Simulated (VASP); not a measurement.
# HfO2 (Fm-3m) in VASP: a series of runs

Runs on HfO2. Level: PBE. Tasks: single point.

Everything below comes from runs of VASP 6.6.1. Logs are shortened: lines on timing, memory, paths and dates and some standing lists are left out, and cuts for length are marked.

### 1 Starting point

The structure is cubic, space group Fm-3m (No. 225). Conventional cell: a = 5.115 Å, b = 5.115 Å, c = 5.115 Å, α = 90.00°, β = 90.00°, γ = 90.00°. Hf (site symmetry m-3m) is surrounded by 8 O at 2.21 Å. O (site symmetry -43m) is surrounded by 4 Hf at 2.21 Å.

Measurements of this composition are mostly on another form, of space group No. 14.

### 2 Single point, PBE

The input, INCAR:

```
ADDGRID  = False        
ALGO     = Normal         # electronic algorithm
EDIFF    = 1E-4           # SCF threshold, eV
ENCUT    = 400            # plane-wave cutoff, eV
GGA      = PE             # functional
ISIF     = 2              # what is computed and relaxed
ISMEAR   = 0              # smearing method
LASPH    = True           # aspherical terms in the spheres
LCHARG   = False          # write CHGCAR
LREAL    = False          # projectors in reciprocal space
LWAVE    = False          # write WAVECAR
NELM     = 100            # most SCF steps
PREC     = Accurate       # precision mode
SIGMA    = 0.05           # smearing width, eV
```

The input, KPOINTS:

```
k-points
0
Gamma
  5 5 5
```

The input, POSCAR:

```
HfO2
1.0
    0.0000000000      2.5575000000      2.5575000000
    2.5575000000      0.0000000000      2.5575000000
    2.5575000000      2.5575000000      0.0000000000
Hf O
1 2
Direct
    0.0000000000      0.0000000000      0.0000000000
    0.7500000000      0.7500000000      0.7500000000
    0.2500000000      0.2500000000      0.2500000000
```

Potentials or basis: VASP PAW PBE potentials, release 64 (Hf_pv, O).

Command:

```
$ cat potpaw_PBE.64/Hf_pv/POTCAR potpaw_PBE.64/O/POTCAR > POTCAR
$ mpirun -np 1 vasp_std > vasp.out
```

OUTCAR:

```text
EDIFF = 1E-4
   ENCUT = 400
   GGA = PE
   ISIF = 2
   ISMEAR = 0
   LASPH = True
   LREAL = False
   NELM = 100
   PREC = Accurate

 Found     10 irreducible k-points:

 Following reciprocal coordinates:
            Coordinates               Weight
  0.000000  0.000000  0.000000      1.000000
  0.200000  0.000000  0.000000      8.000000
  0.400000  0.000000  0.000000      8.000000
  0.200000  0.200000  0.000000      6.000000
  0.400000  0.200000  0.000000     24.000000
 -0.400000  0.200000  0.000000     24.000000
   k-points           NKPTS =     10   k-points in BZ     NKDIM =     10   number of bands    NBANDS=     15
   number of dos      NEDOS =    301   number of ions     NIONS =      3
   total plane-waves  NPLWV =  13824
   dimension x,y,z NGX =    24 NGY =   24 NGZ =   24
   dimension x,y,z NGXF=    48 NGYF=   48 NGZF=   48
   ions per type =               1   2
   NGX,Y,Z   is equivalent  to a cutoff of  11.03, 11.03, 11.03 a.u.
   NGXF,Y,Z  is equivalent  to a cutoff of  22.06, 22.06, 22.06 a.u.
 SYSTEM =  unknown system
   PREC   = accura    normal or accurate (medium, high low for compatibility)
   ISTART =      0    job   : 0-new  1-cont  2-samecut
   ICHARG =      2    charge: 1-file 2-atom 10-const
   ISPIN  =      1    spin polarized calculation?
   LNONCOLLINEAR =      F non collinear calculations
   LSORBIT =      F    spin-orbit coupling
   LASPH  =      T    aspherical Exc in radial PAW
   ENCUT  =  400.0 eV  29.40 Ry    5.42 a.u.   5.90  5.90  5.90*2*pi/ulx,y,z
   NELM   =    100;   NELMIN=  2; NELMDL= -5     # of ELM steps
   EDIFF  = 0.1E-03   stopping-criterion for ELM
   LREAL  =      F    real-space projection
   EDIFFG = 0.1E-02   stopping-criterion for IOM
   NSW    =      0    number of steps for IOM
   IBRION =     -1    ionic relax: 0-MD 1-quasi-New 2-CG
   NFREE  =      0    steps in history (QN), initial steepest desc. (CG)
   ISIF   =      2    stress and relaxation
   ISYM   =      2    0-nonsym 1-usesym 2-fastsym
   POTIM  = 0.5000    time-step for ionic-motion
   TEBEG  =    0.0;   TEEND  =   0.0 temperature during run
   PSTRESS=    0.0 pullay stress
   NELECT =      22.0000    total number of electrons
   NUPDOWN=      -1.0000    fix difference up-down
   EMIN   =  10.00;   EMAX   =-10.00  energy-range for DOS
   EFERMI =   0.00;   METHOD = LEGACY
   ISMEAR =     0;   SIGMA  =   0.05  broadening in eV -4-tet -1-fermi 0-gaus
   EFERMI_NEDOS =   21; number of points for ismear=-14 and -15
   IALGO  =     38    algorithm
   IMIX   =      4    mixing-type and parameters
     AMIX     =   0.40;   BMIX     =  1.00
     AMIX_MAG =   1.60;   BMIX_MAG =  1.00
  volume/ion in A,a.u.               =      11.15        75.26
  Fermi-wavevector in a.u.,A,eV,Ry     =   1.423607  2.690227 27.574337  2.026657
  Thomas-Fermi vector in A             =   2.544186
   LORBIT       =      0    0 simple, 1 ext, 2 COOP (PROOUT), +10 PAW based schemes
   GGA     = PE    functional components
   LHFCALC =     F    Hartree Fock is set to
   AEXX    =    0.0000 exact exchange contribution
   IVDW    =     0    specifies the selected vdW correction
   LEPSILON=     F    determine dielectric tensor
   LRPA    =     F    only Hartree local field effects (RPA)
 non-spin polarized calculation
 Gauss-broadening in eV      SIGMA  =   0.05
  energy-cutoff  :      400.00
  volume of cell :       33.46
 maximum number of plane-waves:       620
   NGX = 11   NGY = 11   NGZ = 11

 number of electron      21.9999984 magnetization

 Free energy of the ion-electron system (eV)
  ---------------------------------------------------
  ext. energy  EPLUGINS =         0.00000000
  ---------------------------------------------------
  free energy    TOTEN  =       -30.27376666 eV

  energy without entropy =      -30.27376666  energy(sigma->0) =      -30.27376666

 E-fermi :   4.0903     XC(G=0): -11.6991

 val. band max:        3.8520643124   @ k =  -0.4000   0.4000   0.0000
 cond. band min:       7.8703182011   @ k =   0.0000   0.0000   0.0000
 fundamental gap:      4.0182538887
 Fermi energy:         4.0903217017

 k-point     1 :       0.0000    0.0000    0.0000
  band No.  band energies     occupation
      1     -25.7558      2.00000
      2     -25.7558      2.00000
      3     -25.7558      2.00000
      4     -14.5215      2.00000
      5     -11.6264      2.00000
      6      -1.1393      2.00000
      7      -1.1393      2.00000
      8      -1.1393      2.00000
      9       3.4485      2.00000
     10       3.4485      2.00000
     11       3.4485      2.00000
     12       7.8703      0.00000
     13       7.8703      0.00000
     14       9.6671      0.00000
     15      14.1481      0.00000

 k-point     2 :       0.2000    0.0000    0.0000
  band No.  band energies     occupation
      1     -25.8932      2.00000
      2     -25.7711      2.00000
      3     -25.7711      2.00000
      4     -14.0627      2.00000
      5     -11.9769      2.00000
      6      -0.7902      2.00000
      7      -0.7902      2.00000
      8      -0.2166      2.00000
      9       2.4628      2.00000
     10       2.8723      2.00000
     11       2.8723      2.00000
     12       8.4151      0.00000
     13       8.4151      0.00000
     14      10.8415      0.00000
     15      12.9890      0.00000
[... 41 lines left out ...]
      3     -25.8205      2.00000
      4     -13.2166      2.00000
      5     -12.4742      2.00000
      6      -0.5795      2.00000
      7      -0.1691      2.00000
      8       0.0540      2.00000
      9       1.9265      2.00000
     10       2.8169      2.00000
     11       2.8686      2.00000
     12       8.5783      0.00000
     13       8.7596      0.00000
     14      11.1384      0.00000
     15      12.3378      0.00000

 k-point     6 :      -0.4000    0.2000    0.0000
  band No.  band energies     occupation
      1     -26.0859      2.00000
      2     -25.9024      2.00000
      3     -25.8148      2.00000
      4     -13.0546      2.00000
      5     -12.4810      2.00000
      6      -0.7490      2.00000
      7       0.1734      2.00000
      8       0.3800      2.00000
      9       1.7597      2.00000
     10       2.4340      2.00000
     11       2.9551      2.00000
     12       8.4359      0.00000
     13       9.0263      0.00000
     14      10.8294      0.00000
     15      11.9657      0.00000

 [... further k-points ...]

------------------------ aborting loop because EDIFF is reached ----------------------------------------

  FORCE on cell =-STRESS in cart. coord.  units (eV):
  Direction    XX          YY          ZZ          XY          YZ          ZX
  --------------------------------------------------------------------------------------
  -------------------------------------------------------------------------------------
  Total       -2.4604895     -2.4604895     -2.4604895      0.0000000      0.0000000      0.0000000
  in kB     -117.8298112   -117.8298112   -117.8298112      0.0000000      0.0000000      0.0000000
  external PRESSURE =    -117.8298112 kB  Pullay stress =       0.0000000 kB

 VOLUME and BASIS-vectors are now :
 -----------------------------------------------------------------------------
  energy-cutoff  :      400.00
  volume of cell :       33.46
      direct lattice vectors                 reciprocal lattice vectors
     0.000000000  2.557500000  2.557500000    -0.195503421  0.195503421  0.195503421
     2.557500000  0.000000000  2.557500000     0.195503421 -0.195503421  0.195503421
     2.557500000  2.557500000  0.000000000     0.195503421  0.195503421 -0.195503421

 POSITION                                       TOTAL-FORCE (eV/Angst)
 -----------------------------------------------------------------------------------
      0.00000      0.00000      0.00000         0.000000      0.000000      0.000000
      3.83625      3.83625      3.83625        -0.000000     -0.000000     -0.000000
      1.27875      1.27875      1.27875         0.000000      0.000000      0.000000
 -----------------------------------------------------------------------------------
    total drift:                               -0.000000      0.000000      0.000000

  FREE ENERGIE OF THE ION-ELECTRON SYSTEM (eV)
  ---------------------------------------------------
  free  energy   TOTEN  =       -30.2737666565 eV

  energy  without entropy=      -30.2737666565  energy(sigma->0) =      -30.27376666
```

Run time: 6.8 s. Hardware: 1 thread of AMD EPYC 7R43 (Zen 3), shared host; peak memory 0.1 GiB.

These settings aren't checked as converged: the numbers below hold their error.

Results:

```yaml
Free_energy: -30.2738 eV
Band_gap_on_the_k_mesh: 4.02 eV, indirect (least direct gap 4.34 eV)
```

Caveat: the k mesh is coarse (spacing up to 0.43 Å⁻¹), so the values aren't converged; the cutoff is under 1.25 times the usual one of these potentials, so pressure, stress and relaxed cells hold a basis-set (Pulay) error; spin-orbit coupling is left out, which moves the levels of the heavy elements; an odd mesh through Γ misses points on the zone boundary, where band edges often lie.

### 3 Single point, PBE

INCAR is that of step 2.

KPOINTS is that of step 2.

The input, POSCAR:

```
HfO2
1.0
    0.0000000000      2.5575000000      2.5575000000
    2.5575000000      0.0000000000      2.5575000000
    2.5575000000      2.5575000000      0.0000000000
Hf O
1 2
Direct
    0.0043290000      0.0365390000     -0.0536760000
    0.7378460000      0.7681010000      0.7539370000
    0.2618940000      0.2143190000      0.2323620000
```

Potentials or basis: VASP PAW PBE potentials, release 64 (Hf_pv, O).

Command:

```
$ cat potpaw_PBE.64/Hf_pv/POTCAR potpaw_PBE.64/O/POTCAR > POTCAR
$ mpirun -np 1 vasp_std > vasp.out
```

Wall time 28 s (1 thread of AMD EPYC 7R43 (Zen 3), shared host); peak memory 0.11 GiB.

The run converged, but some of its settings lie outside the range that counts as converged, so its numbers aren't taken as properties of the crystal.

Results:

```
Free energy            : -30.0662 eV
Largest force          : 1.714 eV/Å
Band gap on the k mesh : 3.88 eV, indirect (least direct gap 3.94 eV)
```

Caveat: the k mesh is coarse (spacing up to 0.43 Å⁻¹), so the values aren't converged; the cutoff is under 1.25 times the usual one of these potentials, so pressure, stress and relaxed cells hold a basis-set (Pulay) error; spin-orbit coupling is left out, which moves the levels of the heavy elements; an odd mesh through Γ misses points on the zone boundary, where band edges often lie.

### 4 The reference run

An earlier run on the cell as given: functional PBE; potentials or basis VASP PAW PBE potentials, release 64 (Hf_pv, O); cutoff 520 eV; k mesh 9 × 9 × 9; occupations fermi-dirac, width 0.05 eV; no spin polarisation.

* Pressure: -6.0 GPa
* Band gap on the k mesh: 3.84 eV, indirect (least direct gap 3.95 eV)
